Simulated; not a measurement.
Runs of the program on LuN. It takes space group Fm-3m (No. 225, cubic). Conventional cell: a = 4.766 Å, b = 4.766 Å, c = 4.766 Å, α = 90.00°, β = 90.00°, γ = 90.00°. Around Lu (site symmetry m-3m) lie 6 N at 2.38 Å. N (site symmetry m-3m) has 6 Lu at 2.38 Å as nearest neighbours.

| level | pressure (GPa) | relaxed volume (Å³/atom) |
| --- | --- | --- |
| LDA | 0.0 | 12.61 |
| RPBE | 0.0 | (a) |
| PBE | 0.0 | 13.50 |
| PBEsol | 0.0 | 12.99 |
| revPBE | 0.0 | (b) |
| BLYP | 0.0 | 13.96 |

Alike in all rows: task relaxation of cell and atoms; potentials or basis all-electron LAPW, scalar-relativistic; no spin polarisation; cell relaxed; k mesh 10 × 10 × 10; smearing fermi-dirac 0.05 eV; basis error allowed 0.001 eV/atom.

Problem. Fill in the values left out.

Solution. (a) 13.85; (b) 13.75.

Run times: 6 timed runs behind this (inputs of 2 atoms) needed 36 to 54 s of wall time each (median 45 s), on one thread of Arm Neoverse V1. The hosts were shared with other jobs. The program was a development build.
